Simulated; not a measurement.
The cell is YCl3 (started from an entry of an open crystallographic database); cell and atoms were relaxed with r2SCAN+rVV10. Space group C2/m (No. 12), monoclinic; a = 6.855 Å, b = 11.826 Å, c = 6.331 Å, β = 111.0° in the conventional setting, 29.95 Å³ an atom. Y is surrounded by 6 Cl at 2.64 Å; Cl is surrounded by 2 Y at 2.64 Å.

```
Y Cl
1.0
     3.42738   -5.91296    0.00559
     3.42738    5.91296    0.00559
    -2.27637    0.00000    5.90807
Y Cl
2 6
Direct
  0.83366 0.16634 0.00000
  0.16634 0.83366 0.00000
  0.21998 0.21998 0.25271
  0.78002 0.78002 0.74729
  0.06282 0.41879 0.75497
  0.58121 0.93718 0.24503
  0.93718 0.58121 0.24503
  0.41879 0.06282 0.75497
```

4 runs of the program on this cell differ in the functional (and in the settings that go with it). Levels are in eV from each run's valence top; v1 is the last filled band, c1 the first empty one.

Run A, mean stress +0.7 GPa (compression positive):
```
point     v5     v3     v1    c1    c2    c3
    Γ  -0.45  -0.32   0.00  6.68  6.75  6.79
    Y  -0.62  -0.41  -0.11  5.91  6.53  6.66
    M  -0.65  -0.46  -0.24  6.21  6.24  6.46
```

Run B, mean stress +0.7 GPa (compression positive):
```
point     v5     v3     v1    c1    c2    c3
    Γ  -0.46  -0.32   0.00  7.44  7.51  7.56
    Y  -0.63  -0.42  -0.12  6.67  7.29  7.42
    M  -0.66  -0.47  -0.25  6.96  7.00  7.22
```

Run C, mean stress +1.3 GPa (compression positive):
```
point     v5     v3     v1    c1    c2    c3
    Γ  -0.40  -0.30   0.00  5.20  5.26  5.31
    Y  -0.58  -0.37  -0.10  4.52  5.06  5.21
    M  -0.61  -0.41  -0.21  4.77  4.82  5.03
```

Run D, mean stress +0.6 GPa (compression positive):
```
point     v5     v3     v1    c1    c2    c3
    Γ  -0.40  -0.31   0.00  5.75  5.82  5.86
    Y  -0.59  -0.37  -0.10  5.04  5.60  5.75
    M  -0.62  -0.41  -0.21  5.31  5.35  5.57
```

Q: Match the runs to PBE, r2SCAN, HSE06, PBE0.

A: A is HSE06, B is PBE0, C is PBE, D is r2SCAN. In order of the gap: PBE 4.52, r2SCAN 5.04, HSE06 5.91, PBE0 6.67 eV.

Calculated for a static, non-magnetic cell.

The stress of a hybrid is loosely converged in these runs.

The meshes of the hybrids are coarse, so their gaps aren't converged to the digits shown.

Cost: 6 timed runs behind this (inputs of 8 atoms) took 6.9 s to 2.5 min of wall time each (median 49 s), on 2 threads of AMD EPYC 7R13 (Zen 3), plus one NVIDIA H100 GPU for 2 of the runs. For example: PBE band structure, 6.9 s on 2 threads; r2SCAN single point, 11 s on 2 threads; PBE0 single point, 79 s on one NVIDIA H100 GPU, with 2 threads; r2SCAN+rVV10 relaxation, 1.8 min on 2 threads; HSE06 single point, 2.5 min on one NVIDIA H100 GPU, with 2 threads. The times give a sense of scale, and aren't a controlled comparison. The hosts were shared, and the program was a development build.
